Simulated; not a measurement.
MnHg: hydrostatic pressure series

Method: DFT PBEsol, scalar-relativistic, plane waves, PAW. (420 eV cutoff, 12×12×12 k-mesh, Gaussian smearing of 0.10 eV, collinear spin)

The relaxed crystal:

```
Mn Hg
1.0
     3.23942    0.00000    0.00000
     0.00000    3.23942    0.00000
     0.00000    0.00000    3.23942
Mn Hg
1 1
Direct
  0.50000 0.50000 0.50000
  0.00000 0.00000 0.00000
```

Cell and atoms are relaxed at each pressure within the symmetry of the start, at zero temperature, so transitions that lower the symmetry aren't seen. The k-mesh given is that at zero pressure and may differ at others. a, b and c are the lengths of the cell vectors above.

Spin–orbit coupling is left out, which can shift energies with elements as heavy as these.

```csv
P (GPa),V (Å³/atom),V/V0,a (Å),b (Å),c (Å)
-1,17.17,1.010,3.250,3.250,3.250
0,17.00,1.000,3.239,3.239,3.239
1,16.84,0.991,3.229,3.229,3.229
4,16.43,0.967,3.203,3.203,3.203
12,15.33,0.902,3.130,3.130,3.130
25,14.23,0.837,3.053,3.053,3.053
50,12.89,0.759,2.954,2.954,2.954
90,11.72,0.690,2.862,2.862,2.862
```

Problem. What bulk modulus and pressure derivative fit these points?

Solution. A third-order Birch–Murnaghan fit gives B0 = 85 GPa and B0' = 5.7.

Time and hardware: 8 of the runs behind this (inputs of 2 atoms) took 19 to 53 s of wall time each (median 45 s), on one thread of Arm Neoverse V1 (where recorded). Of these: PBEsol cell relaxation, 51 s. Some hosts were shared with other jobs. The program was a development build.
